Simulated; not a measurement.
Ti2GeC:

```
Ge Ti C
1.0
     3.08729    0.00000    0.00000
    -1.54365    2.67367    0.00000
     0.00000    0.00000   12.91561
Ge Ti C
2 4 2
Direct
  0.33333 0.66667 0.75000
  0.66667 0.33333 0.25000
  0.66667 0.33333 0.91066
  0.33333 0.66667 0.08934
  0.33333 0.66667 0.41066
  0.66667 0.33333 0.58934
  0.00000 0.00000 0.00000
  0.00000 0.00000 0.50000
```

The cell is a database's computed one.

Base run:

* Program: an electronic-structure code
* Functional: r2SCAN
* Potentials or basis: built-in PAW
* Cutoff: 500 eV
* Density cutoff: 2000 eV
* k mesh: 10 × 10 × 2
* Occupations: fermi-dirac, width 0.05 eV
* Spin: no spin polarisation

Its results: band gap on the k mesh none (metal or under the smearing width); pressure -0.4 GPa; largest force 0.139 eV/Å.

Task: The run is repeated on the same cell with these changes: functional from r2SCAN to LDA; cutoff from 500 eV to 420 eV; density cutoff from 2000 eV to 1680 eV. What comes out?

Result: Band gap on the k mesh none (metal or under the smearing width); pressure -8.7 GPa; largest force 0.397 eV/Å.

Caveats: the PAW data sets come from PBE, with cores solved anew for the run's functional, which leaves a small shift of forces and pressure.

Not every run made on this cell is shown here.

Wall-clock times with 8 atoms in the input: LDA band structure, 17 s; r2SCAN band structure, 27 s. They ran on 4 threads of Intel Xeon at 2.5 GHz (Skylake/Cascade Lake). The times give a sense of scale, and aren't a controlled comparison. The hosts were shared with other jobs. The program was a development build.
